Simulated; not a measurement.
Input and command of a calculation (plane waves; scalar-relativistic PAW potentials unless the input names others):

```yaml
crystal:
  lattice:
    - [4.2717752132, 0.0, 0.0]
    - [-2.1358876066, 3.6994658539, 0.0]
    - [0.0, 0.0, 9.6470416181]
  atoms:
    - { symbol: Hg, position: [0.2528444497, 0.0, 0.6666666667] }
    - { symbol: Hg, position: [0.7471555503, 0.7471555503, 0.0] }
    - { symbol: Hg, position: [0.0, 0.2528444497, 0.3333333333] }
    - { symbol: S, position: [0.5292937631, 0.0, 0.1666666667] }
    - { symbol: S, position: [0.4707062369, 0.4707062369, 0.5] }
    - { symbol: S, position: [0.0, 0.5292937631, 0.8333333333] }
basis:
  ecutwfc: 500
kpoints:
  mp_grid: { grid: [6, 6, 4] }
hamiltonian:
  xc: r2scan
  pseudopotentials: { kind: nc }
scf:
  occupations: { method: gaussian, width: 0.02 }
  max_iter: 100
output:
  forces: true
  eigenvalues: true
  stress: true
magnetization:
  spin_polarized: true
  spin_orbit: true
```

```bash
dft run input.yaml --threads 4 --pin off --max-ram 10240MiB --backend cpu --events-out ev --progress --plain --runs-dir out
```

Q: What is wrong with this input?

A: The program refuses it, because of spin-orbit coupling on scalar files and without noncollinear: true (magnetization: not typed → {"spin_polarized": true, "spin_orbit": true}; hamiltonian.pseudopotentials: not typed → {"kind": "nc"}). Without those keys it is accepted.

Abridged log:
```
Error: 2 input errors — fix all and re-run
  1. inconsistent input (magnetization.spin_orbit, magnetization.noncollinear): true requires noncollinear: true — spin–orbit coupling acts on 2-spinor wavefunctions; set both flags
  2. inconsistent input (magnetization.spin_orbit, hamiltonian.pseudopotentials.kind): true requires a fully-relativistic hamiltonian.pseudopotentials.kind (nc_fr or paw_fr), or kind: all_electron without datasets and paw, which then solves Dirac's equation on LAPW. paw_fr resolves this project's PAW files (source: dft) by j as it reads them
```